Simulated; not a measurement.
**MgMnGe, several self-consistent solutions**

```
Mg Mn Ge
1.0
     3.97000    0.00000    0.00000
     0.00000    3.97000    0.00000
     0.00000    0.00000    6.55200
Mg Mn Ge
2 2 2
Direct
  0.50000 0.00000 0.16230
  0.00000 0.50000 0.83770
  0.00000 0.00000 0.50000
  0.50000 0.50000 0.50000
  0.50000 0.00000 0.74830
  0.00000 0.50000 0.25170
```

Method: PBE, PAW datasets, plane waves to 420 eV, 8×8×5 Γ-centred mesh, fermi-dirac occupations of width 0.050 eV. The atoms are fixed and numbered as listed; spin is collinear, without spin-orbit coupling.

Different starts of the self-consistent cycle ended in different solutions. Their moments in μB:

```csv
state,Mn3,Mn4,other atoms together,size of the net moment a cell
A,0.00,0.00,0.00,0.00
B,2.44,2.44,-0.25,4.67
C,2.96,-2.96,0.00,0.00
```

Site moments are taken in small spheres that don't touch (radius about 0.4 of the atom's shortest bond), so those of the magnetic atoms read low, and they needn't add up to the net moment. State A was run without spin polarisation.

Q: Which state has the lowest energy at zero smearing, and how far up are the others?

A: State C (antiparallel, compensated) is lowest; B (parallel moments) lies 17.6 meV above it, A (without moments) lies 187 meV above it, all counted an atom of the cell.

Q: What does magnetism gain here?

A: 187 meV an atom of the cell, or 560 meV for each Mn atom, against state A, which has none. In a metal like this the level decides whether moments form at all, so this is no ordering energy.

The cell is that of a Crystallography Open Database entry, unchanged.

Caveats: only orders that fit this cell and collinear spins were tried, so the true order may need a larger cell or canted moments; atoms and cell are not relaxed, and each state would relax in its own way; the k mesh is coarse, so differences of a few meV are uncertain where a state is a metal; one start a pattern, so a lower state of the same pattern may exist; the atoms stand off equilibrium, with forces up to 0.5 eV/Å.
